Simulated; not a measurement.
Runs of the program on TiSe2. Symmetry: P-3m1, No. 164, trigonal system. The conventional cell has a = 3.536 Å, b = 3.536 Å, c = 6.004 Å, α = 90.00°, β = 90.00°, γ = 120.00°. Se (site symmetry 3m) is surrounded by 3 Ti at 2.55 Å. Around Ti (site symmetry -3m) lie 6 Se at 2.55 Å.

```tsv
level	gap on the mesh (eV)	pressure (GPa)	relaxed volume (Å³/atom)
PBE	none	0.0	(a)
PBEsol	none	0.0	20.69
RPBE	none	0.0	30.71
revPBE	none	0.0	31.40
BLYP	none	0.0	(b)
```

Alike in all rows: task relaxation of cell and atoms; potentials or basis built-in PAW; no spin polarisation; cell relaxed; k mesh 9 × 9 × 5; cutoff (eV) 420; smearing fermi-dirac 0.05 eV.

**Question.** Fill in the values left out.

**Answer.** (a) 24.40; (b) 35.13.

Caveats: the plane-wave basis is chosen anew once the cell has moved, so the energies of steps on either side of that aren't comparable; the PAW data sets come from PBE, with cores solved anew for the run's functional, which leaves a small shift of forces and pressure (some runs); the volume moved by over 15 % (some runs); this functional lacks dispersion, which binds the layers, so the pressure and a relaxed spacing across them are unreliable, and here the layers came unbound (some runs); this functional lacks dispersion, which binds the layers, so the pressure and a relaxed spacing across them are unreliable (some runs).

A k mesh can miss the band edges, and the runs leave out spin-orbit coupling on Se.

A gap of «none» marks a metal or a gap under the smearing width.

Wall-clock times with 3 atoms in the input: PBEsol cell relaxation, 15 s; PBE cell relaxation, 26 s; RPBE cell relaxation, 53 s; revPBE cell relaxation, 60 s; BLYP cell relaxation, 77 s. They ran on 2 threads of Arm Neoverse V2. Launch command: `dft run input.yaml --threads 2 --pin off --max-ram 5632MiB --backend cpu --events-out ev --progress --plain --runs-dir out`. This isn't a like-for-like benchmark. The hosts were shared, so the times are rough. The program was a development build.
